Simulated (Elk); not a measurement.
## KCl under changes of volume

One of the cells (28.294 Å³/atom); the others are scaled copies at fixed shape and fractional positions:

```
K Cl
1.0
     3.83920    0.00000    0.00000
     0.00000    3.83920    0.00000
     0.00000    0.00000    3.83920
K Cl
1 1
Direct
  0.00000 0.00000 0.00000
  0.50000 0.50000 0.50000
```

Measurements of this composition are mostly on another form, of space group No. 225.

* Program: Elk 11.2.3 (patched build)
* Functional: LDA
* Potentials or basis: APW+lo converged
* rgkmax: 10
* k mesh: 7 × 7 × 7
* Occupations: fermi-dirac, width 0.05 eV
* Spin: no spin polarisation

| volume (Å³/atom) | energy over the lowest point (meV/atom) | gap on the mesh (eV) |
| --- | --- | --- |
| 26.596 | 0.00 | 4.65 |
| 27.162 | 8.65 | 4.56 |
| 27.728 | 18.39 | 4.47 |
| 28.294 | 29.09 | 4.39 |
| 28.860 | 40.59 | 4.31 |
| 29.426 | ? | ? |
| 29.991 | 65.61 | 4.16 |

Question: What does the run at 29.426 Å³/atom give?

Answer: Energy over the lowest point 52.80 meV/atom; gap on the mesh 4.23 eV.

Worked out: A Birch-Murnaghan fit of order 3 (a polynomial in V^(-2/3)) to the other rows has no minimum within the range. It gives 52.81 meV/atom at 29.426 Å³/atom, against the run's 52.80. A straight line through the other rows of the gap, of slope -4.08 eV per unit of ln V, gives 4.23 eV, against the run's 4.23.

Energies are extrapolated to zero smearing.

Caveats: an odd mesh through Γ misses points on the zone boundary, where band edges often lie.

Time and hardware: 7 timed runs behind this (LDA equation of state; inputs of 2 atoms) took 41 to 46 s of wall time each (median 44 s), on 4 threads of Intel Xeon at 2.5 GHz (Skylake/Cascade Lake). Launch command: `OMP_NUM_THREADS=4 elk`. The hosts were shared with other jobs, which can slow a run.
